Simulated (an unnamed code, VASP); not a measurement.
## TlCl: VASP beside the unnamed code

Contents of INCAR:

```
ALGO     = Normal         # electronic algorithm
EDIFF    = 1E-6           # SCF threshold, eV
ENCUT    = 520            # plane-wave cutoff, eV
GGA      = CA             # functional
ISIF     = 2              # what is computed and relaxed
ISMEAR   = 0              # smearing method
LASPH    = True           # aspherical terms in the spheres
LCHARG   = False          # write CHGCAR
LREAL    = False          # projectors in reciprocal space
LWAVE    = False          # write WAVECAR
NBANDS   = 17             # bands
NELM     = 60             # most SCF steps
PREC     = Accurate       # precision mode
SIGMA    = 0.05           # smearing width, eV
```

KPOINTS

```
k-points
0
Gamma
  8 8 8
```

File POSCAR:

```
TlCl
1.0
    3.8340000000      0.0000000000      0.0000000000
    0.0000000000      3.8340000000      0.0000000000
    0.0000000000      0.0000000000      3.6806400000
Tl Cl
1 1
Direct
    0.0000000000      0.0000000000      0.0000000000
    0.5000000000      0.5000000000      0.5000000000
```

Input for the unnamed code:

```yaml
crystal:
  lattice:
    - [3.834, 0.0, 0.0]
    - [0.0, 3.834, 0.0]
    - [0.0, 0.0, 3.68064]
  atoms:
    - { symbol: Tl, position: [0.0, 0.0, 0.0] }
    - { symbol: Cl, position: [0.5, 0.5, 0.5] }
basis:
  ecutwfc: 420
kpoints:
  mp_grid: { grid: [8, 8, 8] }
hamiltonian:
  xc: lda
scf:
  occupations: { method: gaussian, width: 0.05 }
output:
  forces: true
  stress: true
  eigenvalues: true
```

Change from the starting cell: strain +0.000 along x and y, -0.040 along z, atoms carried along.

Alike in both runs: task single point; functional LDA; k mesh 8 × 8 × 8; occupations gaussian, width 0.05 eV; no spin polarisation.

|  | VASP | unnamed code |
| --- | --- | --- |
| version | VASP 6.6.1 | unnamed code |
| potentials or method | VASP PAW LDA potentials, release 64 (Tl_d, Cl) | scalar-relativistic, plane waves, PAW |
| plane-wave cutoff (eV) | 520 | 420 |
| valence electrons in the cell | 20 | 20 |

The unnamed code gave:

- gap on the k mesh at the Fermi level (eV): 1.57
- least direct gap on the mesh (eV): 1.64
- pressure (GPa): -2.2
- largest component of the traceless stress (GPa): 0.72

Estimate VASP's values.

gap on the k mesh at the Fermi level (eV): 1.55; least direct gap on the mesh (eV): 1.62; pressure (GPa): -2.2; largest component of the traceless stress (GPa): 0.72.

Caveats: spin-orbit coupling is left out, which as a rule narrows the gap of such compounds by several tenths of an eV. A k mesh can miss the band edges.

Time and hardware:

- unnamed code: 2.3 s of wall time on 1 thread (processor not recorded), started by `dft run input.yaml --threads 1 --pin off --max-ram 1228MiB --backend cpu --events-out ev --progress --plain --runs-dir out`.

Each run was timed once on a host shared with other jobs, which can slow it. A run may also have computed things that aren't shown. The unnamed code was a development build.
